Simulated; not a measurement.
Zn3P2O8: gradients before and after relaxing the atoms

Start: a COD entry, taken as it stands.

```cif
data_Zn3P2O8
_symmetry_space_group_name_H-M 'C2/c'
_symmetry_Int_Tables_number 15
_cell_length_a 8.1400
_cell_length_b 5.6300
_cell_length_c 15.0400
_cell_angle_alpha 90.000
_cell_angle_beta 105.130
_cell_angle_gamma 90.000
loop_
_atom_site_label
_atom_site_type_symbol
_atom_site_symmetry_multiplicity
_atom_site_Wyckoff_symbol
_atom_site_fract_x
_atom_site_fract_y
_atom_site_fract_z
Zn1 Zn 4 e 0.5000 0.2448 0.7500
Zn3 Zn 8 f 0.7678 0.0548 0.5675
P P 8 f 0.1592 0.0634 0.6286
O11 O 8 f 0.2129 0.9021 0.5625
O15 O 8 f 0.2929 0.0607 0.7211
O19 O 8 f 0.6197 0.8092 0.5770
O23 O 8 f 0.4935 0.4676 0.6429
```

One atom of each set is listed; the run and its k-mesh use a cell of 26 atoms with edges of 4.95, 4.95, 15.04 Å.

Level of theory: DFT, PBE, plane waves and PAW, scalar-relativistic, 420 eV cutoff, Γ-centred 5×5×2 k-points, Fermi–Dirac smearing 0.02 eV.

The largest force at the start is 3.8 eV/Å. Relaxing the ions at fixed cell moves them by 0.109 Å at most (atom 19, O) and 0.078 Å rms.

```csv
site,moved (Å),first shell before,first shell after,V_zz before (10²¹ V/m²),η before
Zn1,0.054,4 O at 1.93–2.03 Å,4 O at 1.91–2.00 Å,-4.30,0.91
Zn3,0.056,4 O at 1.86–2.02 Å,4 O at 1.90–2.03 Å,-5.91,0.89
P,0.043,4 O at 1.49–1.58 Å,4 O at 1.53–1.57 Å,-1.30,0.84
O11,0.059,"1 P at 1.49 Å, 2 Zn at 2.00–2.02 Å","1 P at 1.57 Å, 2 Zn at 1.96–2.03 Å",8.37,0.94
O15,0.108,"1 P at 1.53 Å, 1 Zn at 1.93 Å, angle 125°","1 P at 1.53 Å, 1 Zn at 1.91 Å, angle 126°",9.34,0.66
O19,0.109,"1 P at 1.58 Å, 1 Zn at 1.86 Å, angle 129°","1 P at 1.54 Å, 1 Zn at 1.90 Å, angle 127°",10.88,0.50
O23,0.080,"1 P at 1.52 Å, 2 Zn at 1.95–2.03 Å","1 P at 1.57 Å, 2 Zn at 1.98–2.00 Å",-8.78,0.81
```

**Question.** How do the gradients change?

**Answer.** 

```tsv
site	V_zz after	η after	change of V_zz
Zn1	-5.19	0.56	-0.89
Zn3	-5.50	0.91	+0.41
P	1.83	0.88	–
O11	9.58	0.92	+1.21
O15	9.79	0.59	+0.45
O19	9.96	0.50	-0.92
O23	-9.27	0.94	-0.49
```

The largest change of V_zz along a kept axis is on O11, from 8.37 to 9.58. The whole tensor moves most on P, by 2.15 along its most changed direction. In per cent, |V_zz| changes by -7 to +21 on Zn, -8 to +15 on O (all sites that start above 0.5, bar those whose gradient vanishes or changes sign or whose main axis turns by over 40°). Where |V_zz| stays above 0.1 and the axes keep their order, η moves most on Zn1, from 0.91 to 0.56. On P the largest principal value lies along another axis in the second run, so the two V_zz can't be compared directly. Forces this large mark an entry whose positions are poorly determined or wrongly transcribed.

The database entry as given showed forces above 3 eV/Å or a pressure above 30 GPa, though relaxing it moves no atom far.

Timing: of two timed runs behind this (inputs of 26 atoms), the shorter took 87 s of wall time and the longer 4.2 min, on one thread of Arm Neoverse V1. Launch command: `dft run input.yaml --threads 1 --pin off --max-ram 3072MiB --backend cpu --events-out ev --progress --plain --runs-dir out`. The hosts were shared, and the program was a development build.
